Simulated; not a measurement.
## Te: the effect of functional

The system is Te.

```
Te
1.0
     4.36308    0.00000    0.00000
    -2.18154    3.77854    0.00000
     0.00000    0.00000    5.80307
Te
3
Cartesian
  1.5947 2.7621 0.0000
  -0.5868 1.0164 3.8687
  1.1737 0.0000 1.9344
```

The cell isn't the ideal one: volume scaled by 0.94.

Alike in all runs:

```yaml
Program: an electronic-structure code
Task: single point
Potentials_or_basis: all-electron LAPW, scalar-relativistic
Cutoff: 228 eV (chosen from the basis error)
Basis_error_allowed: 0.002 eV/atom
k_mesh: 7 × 7 × 5
Occupations: fermi-dirac, width 0.05 eV
Spin: no spin polarisation
```

```csv
functional,gap on the mesh (eV),pressure (GPa),largest force (eV/Å)
LDA,0.56,1.3,0.39
PBEsol,?,?,?
r2SCAN,0.70,4.6,0.26
```

Question: What does the run with functional PBEsol give?

Answer: gap on the mesh 0.57 eV; pressure 2.4 GPa; largest force 0.45 eV/Å.

Caveats: spin-orbit coupling is left out, which moves the levels of the heavy elements; an odd mesh through Γ misses points on the zone boundary, where band edges often lie.

Wall times with 3 atoms in the input: LDA single point, 18 s; PBEsol single point, 24 s; r2SCAN single point, 29 s. They ran on 2 threads of AMD EPYC 7R43 (Zen 3). Each time covers all that its run computed. The hosts were shared, so the times are rough. The program was a development build.
